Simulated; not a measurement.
**BiCl3 — 37Cl nuclear quadrupole resonance**

Cell: a computed structure from the Materials Project (it need not be an observed phase).

```cif
data_BiCl3
_symmetry_space_group_name_H-M 'Pnma'
_symmetry_Int_Tables_number 62
_cell_length_a 7.7094
_cell_length_b 8.8705
_cell_length_c 6.3986
_cell_angle_alpha 90.000
_cell_angle_beta 90.000
_cell_angle_gamma 90.000
loop_
_atom_site_label
_atom_site_type_symbol
_atom_site_symmetry_multiplicity
_atom_site_Wyckoff_symbol
_atom_site_fract_x
_atom_site_fract_y
_atom_site_fract_z
Bi Bi 4 c 0.5614 0.7500 0.5090
Cl5 Cl 8 d 0.3274 0.9383 0.6404
Cl9 Cl 4 c 0.0529 0.2500 0.6422
```

One atom of each set is listed.

The numbers come from a DFT calculation (PBE, plane waves and PAW, scalar-relativistic, 420 eV cutoff, Γ-centred 4×3×5 k-points, Fermi–Dirac smearing 0.02 eV).

37Cl: I = 3/2, Q = -63.93 mb (year-2017 value). Static lattice, zero field.

Task: At which frequencies do the 37Cl NQR lines lie?

Result: For I = 3/2 there is one line, ν = (|C_Q|/2)(1 + η²/3)^½.

| site | atoms | V_zz (10²¹ V/m²) | C_Q (MHz) | η | line frequencies (MHz) |
| --- | --- | --- | --- | --- | --- |
| Cl5 | 8 | 12.89 | -19.9 | 0.84 | 11.1 |
| Cl9 | 4 | 18.97 | -29.3 | 0.33 | 14.9 |

Task: And for ³⁵Cl (I = 3/2, Q = -81.12 mb) on Cl9?

Result: C_Q scales with Q to -37.2 MHz, with lines at 18.9 MHz.

At Cl9 V_zz points along its bond to Bi (within 5°).

Without spin–orbit coupling the gradients at and beside Bi can be off by some per cent, at some sites by more.

Run time: the run behind this (16 atoms in its input) needed 36 s of wall time on one thread of Intel Xeon Platinum 8559C (Emerald Rapids). Command: `dft run input.yaml --threads 1 --pin off --max-ram 3072MiB --backend cpu --events-out ev --progress --plain --runs-dir out`. The host was shared, so the time is rough. The program was a development build.
